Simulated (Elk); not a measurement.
# Si: interstitial charge against volume per atom

All results are calculated (Elk 11.2.3 patched). All-electron APW+lo DFT of a crystal at fixed atoms; charges and moments inside the muffin-tin spheres and between them, moments signed along the start.

Cell of the first row (space group I4_1/amd, No. 141):
```
cell vectors (Å)
  -2.3230     2.3230     1.3021
   2.3230    -2.3230     1.3021
   2.3230     2.3230    -1.3021
atoms (fractions of the cell vectors)
Si  0.25000  0.75000  0.50000
Si  0.50000  0.50000  0.00000
```

Settings of every row: method all-electron APW+lo; functional PBE; relativity scalar; k mesh 14x14x14; filling fermi-dirac; smearing width 0.0544 eV; radius times cutoff 8; density cutoff 16 1/bohr; wave l max 10; potential l max 7; inner l max 3; radial mesh scale 2; empty states per atom 8; radial step 4; loop limit 120; point nuclei yes; added local orbitals Si d.

Atom:
| element | start moment (sign of the seed field) | sphere radius (Å) |
| --- | --- | --- |
| Si | 0 | 1.1324 |
| Si | 0 | 1.1324 |

Limits: the cell comes from a prototype or a list of computed structures and needn't be the stable phase.

| row | volume per atom (Å³) | interstitial charge (electrons) |
| --- | --- | --- |
| 1 | 14.053 | ? |
| 2 | 14.352 | 3.7409 |
| 3 | 14.651 | 3.7868 |
| 4 | 14.8 | 3.8087 |
| 5 | 14.95 | 3.8299 |
| 6 | 15.099 | 3.8505 |
| 7 | 15.249 | 3.8704 |
| 8 | 15.548 | 3.9085 |
| 9 | 15.847 | 3.9445 |

Question: what interstitial charge should row 1 give?

Worked fit of interstitial charge. Take t = volume per atom − 15, in Å³. The shown rows have t = -0.648, -0.349, -0.2, -0.05, 0.099, 0.249, 0.548, 0.847. Least squares give interstitial charge = 3.83685 + 0.13879 × t − 0.01402 × t² electrons; a straight line predicts inner rows, each left out in turn, worse (root mean square 0.0023 against 0.00017 electrons). The rows lie off it by -0.0001, 0.0001, 0.0002, 0.0000, 0.0000, -0.0001, -0.0002, 0.0002. The withheld row has t = -0.947, so the fit gives 3.83685 + 0.13879 × (-0.947) − 0.01402 × (-0.947)² = 3.6928 electrons.

The calculation gave 3.6921 electrons. The fit lies 0.0007 electrons (0.28 % of the column's range) above it; its largest miss of a shown row is 0.0002 electrons. This row lies beyond the range of the fit.

Run times: 9 timed runs behind this (inputs of 2 atoms) needed 1.7 to 2.8 min of wall time each (median 1.9 min), on one thread of Arm Neoverse N1. Launch command: `OMP_NUM_THREADS=1 elk`. The hosts were shared with other jobs.
